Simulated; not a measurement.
## Ti₂O: strain energy, fitted

Ti₂O, P-3m1, a = 2.979 Å, c = 4.805 Å. The structure is a COD entry; whether it is the stable form wasn't checked. The program: PBE, PAW, 420 eV, Γ-centred 18×18×10 mesh on 3 atoms, Gaussian smearing 0.10 eV; no spin polarisation. Series: uniaxial strain along c, with a, b and atoms relaxed; x is the strain in per cent. y is the free energy over the unstrained cell, V0 = 12.310 Å³/atom.

| x (%) | y (meV/atom) |
| --- | --- |
| -3.0 | 9.96 |
| -2.0 | ? |
| -1.0 | 1.11 |
| 0.0 | 0.00 |
| 1.0 | 1.02 |
| 2.0 | 4.13 |

**Question.** Fit y = c2 x² + c3 x³ to the other rows, turn c2 into a modulus, and predict the missing energy.

**Answer.** Least squares on the rows shown. y = 1.062 x² − 0.01497 x³. In eV per unit strain² c2 is 10.62; this is Young's modulus along the axis (E = ½ Y V0 ε²): 2 × 10.62 × 160.2 / (12.310) = 276 GPa. At x = -2.0 the fit asked for gives 4.37 meV/atom. The run gave 4.41 meV/atom, so the fit is 0.04 meV/atom too low, within twice the rms miss on the fitted rows (0.02 meV/atom).

Spin polarisation was left out, and a magnetic state may lie lower.

Wall times with 3 atoms in the input, where recorded: PBE single point, 11 s; PBE cell relaxation (5 runs), 2.3 to 2.9 min each. They ran on one thread (processor not recorded). The times give a sense of scale, and aren't a controlled comparison. The program was a development build.
